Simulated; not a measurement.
BaGe$_{2}$: strain energy, fitted

BaGe$_{2}$, I4_1/amd, a = 4.718 Å, c = 14.610 Å. The structure is a COD entry; whether it is the stable form wasn't checked. The program: PBEsol, PAW, 420 eV, Γ-centred 8×8×4 mesh on 12 atoms, Gaussian smearing 0.10 eV; no spin polarisation. Series: biaxial strain in the a-b plane, c and atoms relaxed; x is the strain in per cent. y is the free energy over the unstrained cell, V0 = 27.101 Å³/atom.

| x (%) | y (meV/atom) |
| --- | --- |
| -3.0 | ? |
| -2.0 | 6.09 |
| -1.0 | 1.58 |
| 0.0 | 0.00 |
| 1.0 | 1.20 |
| 2.0 | 5.11 |
| 3.0 | 11.67 |

Task: Fit y = c2 x² + c3 x³ to the other rows, turn c2 into a modulus, and predict the missing energy.

Result: Least squares on the rows shown. y = 1.422 x² − 0.04515 x³. In eV per unit strain² c2 is 14.22; M is the biaxial modulus (E = M V0 ε²): 14.22 × 160.2 / (27.101) = 84 GPa. With a term in x⁴ added, the coefficient of x² becomes 1.340, 6 % less, which shows how far this figure hangs on the form. At x = -3.0 the fit asked for gives 14.02 meV/atom. The run gave 13.66 meV/atom, so the fit is 0.36 meV/atom too high, 2.6 % of the span of the series, against an rms of 0.14 meV/atom on the fitted rows. The row lies outside the fitted range. With a term in x⁴ added, a fit to the same known rows predicts 15.03 meV/atom, further off still.

Wall-clock times with 12 atoms in the input, where recorded: PBEsol single point, 92 s on one thread of Arm Neoverse V2; PBEsol cell relaxation (6 runs), 92 s to 1.7 min each on one thread of AMD EPYC 9R45 (Zen 5). Each time covers all that its run computed. The hosts were shared with other jobs. The program was a development build.
